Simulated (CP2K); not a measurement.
Runs of CP2K 2026.2 on FeSi2 (Linzhiite). It takes space group P4/mmm (No. 123, tetragonal). The conventional cell has a = 2.684 Å, b = 2.684 Å, c = 5.128 Å, α = 90.00°, β = 90.00°, γ = 90.00°. Fe (site symmetry 4/mmm) has 8 Si at 2.35 Å and 4 Fe at 2.68 Å as nearest neighbours. Si (site symmetry 4mm) has 4 Fe at 2.35 Å and 5 Si at 2.36 to 2.68 Å as nearest neighbours. 

| task | level | potentials or basis | cell | smearing | EPS_DEFAULT | NGRIDS | CUTOFF of the grids | points a segment of the path (NPOINTS) | bands added on the path | pressure (GPa) | moment (μB) | largest force (eV/Å) |
| --- | --- | --- | --- | --- | --- | --- | --- | --- | --- | --- | --- | --- |
| single point | PBEsol | POTENTIAL_UZH Fe GTH-PBE-q16, Si GTH-PBE-q4; TZVP-MOLOPT-PBE-GTH basis | as given | fermi-dirac 0.05 eV | 1.0E-10 | 4 | 500 Ry | - | - | 0.5 | 0.07 | 0.29 |
| band structure | TASK | POTENTIAL_UZH Fe GTH-SCAN-q16, Si GTH-SCAN-q4; TZVP-MOLOPT-SCAN-GTH basis | as given | fermi-dirac 0.05 eV | 1.0E-9 | 5 | 700 Ry | 8 | 6 | 6.8 | 1.14 | 0.40 |
| band structure | r2SCAN | POTENTIAL_UZH Fe GTH-SCAN-q16, Si GTH-SCAN-q4; TZVP-MOLOPT-SCAN-GTH basis | as given | fermi-dirac 0.1 eV | 1.0E-9 | 4 | 700 Ry | 8 | 2 | (a) | 0.17 | 0.29 |
| single point | PBEsol | POTENTIAL_UZH Fe GTH-PBE-q16, Si GTH-PBE-q4; TZVP-MOLOPT-PBE-GTH basis | atoms moved at random, drawn with an rms of 0.05 Å | fermi-dirac 0.05 eV | 1.0E-10 | 4 | 500 Ry | - | - | 1.6 | 0.08 | 1.15 |
| band structure | SCAN | POTENTIAL_UZH Fe GTH-SCAN-q16, Si GTH-SCAN-q4; TZVP-MOLOPT-SCAN-GTH basis | as given | fermi-dirac 0.1 eV | 1.0E-10 | 5 | 700 Ry | 10 | 6 | -1.6 | 0.16 | (b) |

Alike in all rows: spin collinear, ferromagnetic start; k mesh 10 × 10 × 5.

Question: Estimate the missing entries.

Answer: (a) -0.3; (b) 0.30.

Caveats: the basis of atomic orbitals isn't converged, which shifts pressures, moduli and gaps; the potentials were made for another functional, which shifts forces and pressure (some runs).

Wall time of the runs with 3 atoms in the input: PBEsol single point (2 runs), 3.8 to 7.8 min each; TASK band structure, 7.4 min; SCAN band structure, 12 min; r2SCAN band structure, 13 min. They ran on one thread of Arm Neoverse V2. Launch command of the longest: `OMP_NUM_THREADS=1 cp2k.psmp -i fesi2_bands.inp -o fesi2_bands.out`. Each time covers all that its run computed. The hosts were shared, so the times are rough.
